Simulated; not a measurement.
The system is Mo2N.

```
CELL_PARAMETERS angstrom
1.44078 0.83184 5.00210
-1.44078 0.83184 5.00210
0.00000 -1.66367 5.00210
ATOMIC_POSITIONS crystal
Mo 0.75711 0.75711 0.75711
Mo 0.24289 0.24289 0.24289
N 0.00000 0.00000 0.00000
```

The cell comes from a database or a generator and needn't be the stable form of this composition.

| Property | Result |
| --- | --- |
| Program | unnamed code |
| Task | relaxation of cell and atoms |
| Functional | PBEsol |
| Potentials or basis | built-in PAW |
| Cutoff | 420 eV (not typed: the program's choice for these potentials) |
| k mesh | 8 × 8 × 8 |
| Occupations | fermi-dirac, width 0.05 eV |
| Spin | spin-orbit coupling, no magnetisation |

At the start: volume 11.99 Å³/atom.

Question: How do energy, volume and symmetry change on relaxing?

Answer: It ends after 7 steps and the volume is 11.74 Å³/atom (-2.1 %); space group R-3m (No. 166, to 0.05 Å).

The path:
```
step  energy change (eV)  largest force (eV/Å)  volume (Å³)
   1              0.0000                0.2520        35.97
   2             -0.0212                0.0492        35.30
   3             -0.0215                0.0021        35.23
   4             -0.0215                0.0005        35.24
   5             -0.0205                0.0004        35.24
   6             -0.0205                0.0001        35.23
   7             -0.0205                0.0002        35.23
```

Final structure:
```xyz
3
Lattice="1.4359 0.8290 4.9327 -1.4359 0.8290 4.9327 0.0000 -1.6581 4.9327" Properties=species:S:1:pos:R:3 pbc="T T T"
Mo    0.0000    0.0000   11.1991
Mo    0.0000    0.0000    3.5991
N     0.0000    0.0000    0.0000
```

Caveat: the plane-wave basis is chosen anew once the cell has moved, so the energies of steps on either side of that aren't comparable; the PAW data sets come from PBE, with cores solved anew for the run's functional, which leaves a small shift of forces and pressure.

Run time: a run of the PBEsol cell relaxation with spin-orbit coupling behind this (3 atoms in its input) took 77 s on 2 threads of Arm Neoverse V1, with a peak memory of 0.51 GiB. The command was `dft run input.yaml --threads 2 --pin off --max-ram 5632MiB --backend cpu --events-out ev --progress --plain --runs-dir out`. The host was shared, and the program was a development build.
